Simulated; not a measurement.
**Field gradients of Ba3Ga2S6 from run to run**

Cell of run 1: a measured structure from the Crystallography Open Database (COD), taken as it stands.

Space group C2/c (No. 15); a = 9.0890, b = 14.4770, c = 9.0280 Å, β = 91.81°.

| site | Wyckoff | site symmetry | x | y | z |
| --- | --- | --- | --- | --- | --- |
| Ba1 | 8f | 1 | 0.4040 | 0.8612 | 0.4901 |
| Ba5 | 4e | 2 | 0.5000 | 0.5369 | 0.2500 |
| Ga | 8f | 1 | 0.8180 | 0.1628 | 0.9303 |
| S11 | 8f | 1 | 0.5619 | 0.6414 | 0.9560 |
| S15 | 8f | 1 | 0.3194 | 0.9524 | 0.1662 |
| S19 | 8f | 1 | 0.7268 | 0.8070 | 0.6689 |

One atom of each set is listed; the run and its k-mesh use a cell of 22 atoms with edges of 8.55, 8.55, 9.03 Å.

Relaxed positions (PBE, cell held):

Ba1 (0.4049, 0.8617, 0.4917)
Ba5 (0.5000, 0.5357, 0.2500)
Ga (0.8176, 0.1624, 0.9303)
S11 (0.5631, 0.6412, 0.9580)
S15 (0.3207, 0.9524, 0.1694)
S19 (0.7230, 0.8082, 0.6686)

All runs are DFT with the program (plane waves and PAW, scalar-relativistic unless spin–orbit coupling is named, Γ-centred meshes, Fermi–Dirac smearing where given) in this cell.

Run 1: PBE, atoms as given; 420 eV, 4×4×3 k-points, smearing 0.02 eV.
Run 2: PBE, atoms relaxed; 420 eV, 4×4×3 k-points, smearing 0.02 eV.
Run 3: r2SCAN, at the relaxed atoms; 500 eV, 4×4×3 k-points, smearing 0.02 eV.

```csv
run,Ba1 V_zz (η),Ba5 V_zz (η),S15 V_zz (η),S19 V_zz (η)
1,6.90 (0.39),8.04 (0.78),10.08 (0.03),-8.35 (0.28)
2,7.01 (0.41),7.98 (0.82),10.44 (0.03),-8.62 (0.25)
3,?,?,?,?
```

V_zz in 10²¹ V/m²; 4 of the 6 sets of like atoms are followed.

Problem. Estimate the row of run 3.

Solution. Ba1: 7.39 (0.38); Ba5: 8.28 (0.81); S15: 10.43 (0.04); S19: -8.34 (0.27). It lies nearest to run 2, from whose tensors on these sites it differs by 0.39 at most (largest principal value of the difference, on Ba1). Taken one at a time, the positions of the atoms (as given or relaxed) move the tensors on these sites by up to 0.63 (largest principal value of the change, on Ba1), the functional (r2SCAN with its higher cutoff) by 0.39 (Ba1).

Without spin–orbit coupling (the program notes it for Ba) the gradients can shift by some per cent, and by up to a factor of two, as the program warns. In run 3 the atoms aren't at the calculated equilibrium (largest force 0.27 eV/Å).

Cost: 3 timed runs behind this (inputs of 22 atoms) needed 1.9 to 4.4 min of wall time each, on one thread of Arm Neoverse V2. Launch command: `dft run input.yaml --threads 1 --pin off --max-ram 3072MiB --backend cpu --events-out ev --progress --plain --runs-dir out`. The hosts were shared, so the times are rough. The program was a development build.
